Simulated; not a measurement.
## LiAlO2: moving Al off its site

LiAlO2, R-3m, a = 2.772 Å, c = 13.945 Å. The structure is a Materials Project entry; whether it is the stable form wasn't checked. The program: LDA, PAW, 420 eV, Γ-centred 9×9×9 mesh on 4 atoms, Gaussian smearing 0.05 eV; no spin polarisation.

```
CELL_PARAMETERS angstrom
1.38618 0.80031 4.64849
-1.38618 0.80031 4.64849
0.00000 -1.60062 4.64849
ATOMIC_POSITIONS crystal
Li 0.00000 0.00000 0.00000
Al 0.50000 0.50000 0.50000
O 0.23936 0.23936 0.23936
O 0.76064 0.76064 0.76064
```

Atom 2 (Al) moves by x along the unit vector (0.000, 1.000, 0.000), with its periodic images; all else is held. y is the free energy of the cell over the start, F the force along the path summed over the moved atoms. Symmetry makes y even in x.

```tsv
x (Å)	y (meV)	F (eV/Å)
-0.1000	?	?
-0.0500	15.7	0.63
0.0000	0.0	0.00
0.0125	1.0	-0.16
0.0250	3.9	-0.31
0.0375	8.8	-0.47
0.0625	24.6	-0.79
0.0750	35.4	-0.95
0.0875	48.3	-1.11
```

Task: Fit y = c2 x² + c4 x⁴ to the energies of the other rows, give the force constant, and predict energy and force of the missing row.

Result: Least squares on the rows shown. y = 6267 x² + 5337 x⁴. The force constant is 2 c2 = 12.5 eV/Å² (for all images moving together, not for a lone atom). The force −dy/dx at the missing row is 1.27 eV/Å (computed 1.28). At x = -0.1000 the fit asked for gives 63.2 meV. The run gave 63.2 meV, the same to the digits shown.

Timing: 9 of the runs behind this (LDA single point; inputs of 4 atoms) needed 2.1 to 7.7 s of wall time each (median 7.5 s), on one thread (processor not recorded). The program was a development build.
